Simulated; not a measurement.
**La2O3: the effect of functional**

The system is La2O3.

```
CELL_PARAMETERS angstrom
3.93078 0.00000 0.00000
-1.96539 3.40415 0.00000
0.00000 0.00000 6.11195
ATOMIC_POSITIONS crystal
La 0.33333 0.66667 0.24624
La 0.66667 0.33333 0.75376
O 0.00000 0.00000 0.00000
O 0.33333 0.66667 0.64589
O 0.66667 0.33333 0.35411
```

The cell is a database's computed one.

Alike in all runs:

```yaml
Program: an electronic-structure code
Task: band structure
Potentials_or_basis: all-electron LAPW, scalar-relativistic
Basis_error_allowed: 0.002 eV/atom
k_mesh: 8 × 8 × 5
Occupations: fermi-dirac, width 0.05 eV
Spin: no spin polarisation
```

Task: One run gave: gap on the mesh 3.78 eV; pressure -6.3 GPa; largest force 0.17 eV/Å. Which functional did it use?
A. r2SCAN
B. PBE
C. LDA
D. PBEsol

Result: C.

```csv
functional,cutoff,gap on the mesh (eV),pressure (GPa),largest force (eV/Å)
PBEsol,258 eV (chosen from the basis error),3.81,-3.0,0.09
LDA,258 eV (chosen from the basis error),3.78,-6.3,0.17
r2SCAN,259 eV (chosen from the basis error),4.30,0.6,0.04
PBE,259 eV (chosen from the basis error),3.88,1.9,0.02
```

Caveats: spin-orbit coupling is left out, which moves the levels of the heavy elements.

A k mesh can miss the band edges.

Wall-clock times with 5 atoms in the input: LDA band structure, 19 s; PBE band structure, 21 s; PBEsol band structure, 23 s; r2SCAN band structure, 24 s. They ran on 4 threads of AMD EPYC 7R43 (Zen 3). This isn't a like-for-like benchmark. The hosts were shared, so the times are rough. The program was a development build.
